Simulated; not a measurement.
## Si: ideal shear of a crystal plane

All numbers below come from an electronic-structure code, DFT LDA, scalar-relativistic, plane waves, PAW. The runs took a 420 eV cutoff, a Γ-centred 22×13×7 mesh and Gaussian smearing (0.15 eV). No spin polarisation. Energies are free energies at this smearing, counted from the undisturbed cell; pressure is positive in compression.

Zero of the scan (relaxed at this level; with this scan's settings it stands at -0.1 GPa; this form isn't the usual structure):

```
Si
1.0
     1.32553   -2.29589    0.00000
     0.00000    0.00000   -4.54174
     7.95320    4.59178    0.00000
Si
8
Direct
  0.50000 0.75000 0.83333
  0.00000 0.75000 0.08333
  0.50000 0.75000 0.33333
  0.00000 0.75000 0.58333
  0.00000 0.25000 0.91667
  0.50000 0.25000 0.16667
  0.00000 0.25000 0.41667
  0.50000 0.25000 0.66667
```

The cut lies on the cell's a–b face, a (1 0 0) plane (indices in the standard cell, whose axes needn't be the Cartesian ones shown) of area 12.04 Å², between layers 1.53 Å apart. Vector c is tilted by f times 1·a + 0·b (length 2.651 Å) with the atoms' Cartesian places fixed: one unrelaxed fault a cell. The traction is dγ/du, the slope of γ against the slip u in Å. Some rows repeat others by symmetry and weren't run.

| f | γ (mJ/m²) | traction (GPa) |
| --- | --- | --- |
| 0.0000 | 0 | 0.0 |
| 0.1000 | 11 | 0.9 |
| 0.2000 | 54 | 2.3 |
| 0.3000 | 126 | 2.8 |
| 0.4000 | 196 | 2.3 |
| 0.5000 | 231 | 0.0 |
| 0.6000 | 196 | -2.3 |
| 0.7000 | 126 | -2.8 |
| 0.8000 | 54 | -2.3 |
| 0.9000 | 11 | -0.9 |

Q: Read off the first barrier and the stress needed to climb it, and compare with Frenkel's sinusoid.

A: The first sampled maximum lies at f = 0.500, a slip of 1.33 Å, with γ ≈ 231 mJ/m², which stands in for the unstable fault energy γ_us, and the steepest sampled slope before it is 2.8 GPa. A sinusoid γ = γ_us sin²(πu/λ) with its maximum there has λ = 2.65 Å and a largest slope πγ_us/λ = 2.7 GPa (1 mJ/m² per Å = 0.01 GPa).

Q: Is there a metastable fault on this line?

A: Apart from points where γ returns to about zero, no local minimum shows among the samples, so at this sampling the line offers no fault for a dislocation to split on; a fault can still lie off the line.

The cut is rigid; relaxing the faces lowers these energies and usually the stresses.

In a metal these slopes depend on the k mesh and the smearing.

Cost: 6 runs of about 16 core-minutes in all, on Intel Xeon Processor @ 2.50GHz (Skylake/Cascade Lake) (shared hosts).